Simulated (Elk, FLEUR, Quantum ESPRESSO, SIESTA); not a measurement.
# GaN: programs and potentials compared

```xyz
2
Lattice="0.0000 2.2535 2.2535 2.2535 0.0000 2.2535 2.2535 2.2535 0.0000" Properties=species:S:1:pos:R:3 pbc="T T T"
Ga    0.0000    0.0000    0.0000
N     1.1268    1.1268    1.1268
```

The cell is a database's computed one, not the measured one.

Alike in all runs: task equation of state; functional LDA; k mesh 10 × 10 × 10; occupations fermi-dirac, width 0.05 eV; no spin polarisation; no spin-orbit coupling. LDA stands for any of its common fits.

| program and potentials | plane-wave cutoff (eV) | notes | equilibrium volume (Å³/atom) | bulk modulus (GPa) |
| --- | --- | --- | --- | --- |
| FLEUR, all-electron, FLAPW | - | - | 11.06 | 202.2 |
| Elk, all-electron APW+lo, large basis | - | - | ? | ? |
| SIESTA, files PseudoDojo sr-lda-0.4.1-standard, DZP (energy shift 0.003 Ry; two zetas on semicore shells) | - | atomic basis | 11.19 | 205.2 |
| Quantum ESPRESSO, PseudoDojo 0.4.1 SR LDA standard | 1143 | - | 11.04 | 202.8 |

Problem. Estimate from the other rows what the run with Elk, all-electron APW+lo, large basis gave.

Solution. Equilibrium volume 11.08 Å³/atom; bulk modulus 201.7 GPa. The other rows, which needn't bracket it: equilibrium volume 11.04 to 11.19; bulk modulus 202.2 to 205.2.

Wall times with 2 atoms in the input, where recorded: LDA equation of state in Quantum ESPRESSO, 2.3 min on one thread of Arm Neoverse V1. The times give a sense of scale. The hosts were shared with other jobs. Quantum ESPRESSO was version 7.5.
